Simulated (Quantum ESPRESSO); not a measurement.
Runs of Quantum ESPRESSO 7.5 on SiC (Moissanite 3C). The structure is cubic, space group F-43m (No. 216). The conventional cell has a = 4.358 Å, b = 4.358 Å, c = 4.358 Å, α = 90.00°, β = 90.00°, γ = 90.00°. Around Si (site symmetry -43m) lie 4 C at 1.89 Å. Around C (site symmetry -43m) lie 4 Si at 1.89 Å. 

| task | level | potentials or basis | form of the LDA correlation | gap on the mesh (eV) | pressure (GPa) | V0 of scaled cells (Å³/atom) | B0 (GPa) |
| --- | --- | --- | --- | --- | --- | --- | --- |
| equation of state | PBE+D3(BJ) | PseudoDojo 0.4.1 SR PBE standard | - | - | - | 10.31 | 220 |
| band structure | LDA | PseudoDojo 0.4.1 SR LDA standard | PW92 | 1.33 | (a) | - | - |
| equation of state | LDA | PseudoDojo 0.4.1 SR LDA standard | PW92 | - | - | (b) | (c) |
| band structure | PBE | PseudoDojo 0.4.1 SR PBE standard | - | 1.36 | 3.2 | - | - |

Alike in all rows: no spin polarisation; cell as given; k mesh 10 × 10 × 10; cutoff (eV) 1116; smearing fermi-dirac 0.05 eV.

Task: Fill in the values left out.

Result: (a) -5.0; (b) 10.12; (c) 228.

Wall-clock times with 2 atoms in the input: LDA band structure, 37 s; PBE band structure, 40 s; LDA equation of state, 1.7 min; PBE+D3(BJ) equation of state, 2.7 min. They ran on one thread of Intel Xeon at 2.7 GHz. This isn't a like-for-like benchmark. The hosts were shared with other jobs.
